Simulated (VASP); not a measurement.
# SrNbO3 under changes of volume

One of the cells (13.161 Å³/atom); the others are scaled copies at fixed shape and fractional positions:

```
Nb Sr O
1.0
     4.03722    0.00000    0.00000
     0.00000    4.03722    0.00000
     0.00000    0.00000    4.03722
Nb Sr O
1 1 3
Direct
  0.00000 0.00000 0.00000
  0.50000 0.50000 0.50000
  0.50000 0.00000 0.00000
  0.00000 0.00000 0.50000
  0.00000 0.50000 0.00000
```

The cell comes from a database or a generator and needn't be the stable form of this composition.

| Quantity | Value |
| --- | --- |
| Program | VASP 6.6.1 |
| Functional | r2SCAN |
| Potentials or basis | VASP PAW PBE potentials, release 64 (Nb_sv, Sr_sv, O) |
| Cutoff | 520 eV |
| k mesh | 6 × 6 × 6 |
| Occupations | fermi-dirac, width 0.05 eV |
| Spin | no spin polarisation |

```csv
volume (Å³/atom),energy over the lowest point (meV/atom),pressure (GPa)
12.634,?,?
12.897,3.79,4.2
13.161,0.00,0.2
13.424,2.43,-3.5
13.687,10.48,-6.6
```

What does the run at 12.634 Å³/atom give?

Energy over the lowest point 14.53 meV/atom; pressure 8.6 GPa.

Worked out: A Birch-Murnaghan fit of order 2 (a polynomial in V^(-2/3)) to the other rows has its minimum at 13.19 Å³/atom with B0 = V·E''(V) = 187 GPa. It gives 14.44 meV/atom at 12.634 Å³/atom, against the run's 14.53, and -dE/dV = 8.7 GPa, against 8.6.

Energies are extrapolated to zero smearing.

Caveats: the PAW data sets were made with another functional, which shifts forces and pressure a little; an odd number of electrons without spin polarisation forces a metal; a magnetic or distorted state may lie lower.

Timing: 5 timed runs behind this (r2SCAN equation of state; inputs of 5 atoms) took 52 to 65 s of wall time each (median 58 s), on 2 MPI ranks of Intel Xeon 6975P-C (Granite Rapids). Launch command: `mpirun -np 2 vasp_std > vasp.out`. The hosts were shared, so the times are rough.
